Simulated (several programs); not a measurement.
## TlF (Fm-3m) from semi-empirical methods to plane-wave DFT

A 2-atom cell of TlF started from a crystallographic database, relaxed with r2SCAN+rVV10 in the unnamed code, was computed with several methods. The symmetry is Fm-3m (No. 225, cubic); a = 5.513 Å in the conventional setting, 20.94 Å³ an atom. Tl is surrounded by 6 F at 2.76 Å; F is surrounded by 6 Tl at 2.76 Å. The values are computed, spin-unpolarised, and not measurements.

```cif
data_structure
_symmetry_space_group_name_H-M 'Fm-3m'
_symmetry_Int_Tables_number 225
_cell_length_a 5.5126
_cell_length_b 5.5126
_cell_length_c 5.5126
_cell_angle_alpha 90.000
_cell_angle_beta 90.000
_cell_angle_gamma 90.000
_cell_volume 167.52
loop_
_atom_site_label
_atom_site_type_symbol
_atom_site_symmetry_multiplicity
_atom_site_Wyckoff_symbol
_atom_site_fract_x
_atom_site_fract_y
_atom_site_fract_z
_atom_site_occupancy
Tl1 Tl 4 a 0.00000 0.00000 0.00000 1
F1 F 4 b 0.00000 0.50000 0.00000 1
```

Gaps and times are for a single point on this cell; volume and bulk modulus come from each method's own relaxation or energy curve at fixed shape. Times are rough, from shared hosts (Arm Neoverse V1; Intel Xeon 6975P-C; Intel Xeon Platinum 8259CL CPU @ 2.50GHz), and each method has its own mesh and cell size. A star marks a curve whose lowest point is an end point. PM6 (MOPAC), PM7 (MOPAC), GFN1-xTB (tblite), GFN2-xTB (tblite) treat a cluster of cells at its zone centre, which samples few k points: where these miss a band edge, the gap comes out too large for that reason alone. Gaps from k meshes are read at a limited set of points (mesh, symmetry points, PBE's band edges), so each method's own least gap may be somewhat smaller. xTB and the PM methods were fitted mostly to molecules, and can miss a solid's gap by electronvolts. Minimal bases can be far off for gaps. Times of the plane-wave ladder aren't listed, since it ran on unlike processors and cards. GLLB-SC's gap includes the derivative discontinuity. G0W0 is at finite bands, cutoff and mesh. d marks a direct gap, i an indirect one (no mark: not told apart), a dash a value that wasn't computed or didn't pass its checks.

```
                               method              kind  gap (eV)  own volume (Å³/atom)  bulk modulus (GPa)  atoms computed  processor time
                           PBE-D3(BJ)         semilocal         –                 23.45                   –               2               –
                         r2SCAN+rVV10         semilocal         –                 20.94                   –               2               –
                               PBE-D4         semilocal         –                 23.40                   –               2               –
 light PBE (260 eV and a coarse mesh)  light plane-wave    1.99 d                     –                   –               2          0.92 s
                     GFN1-xTB (DFTB+)     tight binding    3.77 d                     –                   –               2               –
                    GFN1-xTB (tblite)     tight binding      1.72                     –                   –         cluster               –
                                  PBE         semilocal    1.94 d                     –                   –               2               –
                          PM6 (MOPAC)    semi-empirical      2.32                     –                   –         cluster               –
                                  LDA         semilocal    1.79 d                     –                   –               2               –
                    GFN2-xTB (tblite)     tight binding      3.99                     –                   –         cluster               –
                               r2SCAN         semilocal    2.27 d                     –                   –               2               –
                          PM7 (MOPAC)    semi-empirical      9.36                     –                   –         cluster               –
G0W0@r2SCAN (180 eV screening cutoff)         many-body      3.33                     –                   –               2               –
   G0W0@LDA (140 eV screening cutoff)         many-body      3.00                     –                   –               2               –
                       GLLB-SC (GPAW)   model potential      4.12                     –                   –               2               –
                       PBE/SZV (CP2K)       small basis    1.48 d                23.21*                 41*               2               –
                              PBE+SOC         semilocal    1.77 d                     –                   –               2               –
  G0W0@PBE0 (180 eV screening cutoff)         many-body      3.90                     –                   –               2               –
 G0W0@HSE06 (180 eV screening cutoff)         many-body      3.69                     –                   –               2               –
   G0W0@PBE (260 eV screening cutoff)         many-body      3.21                     –                   –               2               –
                      PBE/DZVP (CP2K)       small basis    1.90 d                23.14*                 33*               2               –
                                 PBE0            hybrid    3.52 d                     –                   –               2               –
                                HSE06            hybrid    2.86 d                     –                   –               2               –
                         Hartree-Fock    exact exchange    8.58 d                     –                   –               2               –
                              r2SCANh            hybrid    2.87 d                     –                   –               2               –
                             DDH-PBE0            hybrid    3.29 d                     –                   –               2               –
                            HSE06+SOC            hybrid    2.69 d                     –                   –               2               –
```

Against HSE06 (2.86 eV) and with closed or daggered gaps left aside, the nearest gap at the points sampled is that of r2SCANh (+0.01 eV) and the farthest that of PM7 (MOPAC) (+6.50 eV). HSE06 is only a yardstick of convenience, and nearness to it can be luck.

Runs without a result: PBE/single zeta (GPAW) (single point).

The two programs disagree on GFN1-xTB's gap by more than sampling explains, so neither value is safe.

Only the rows marked +SOC include spin-orbit coupling.
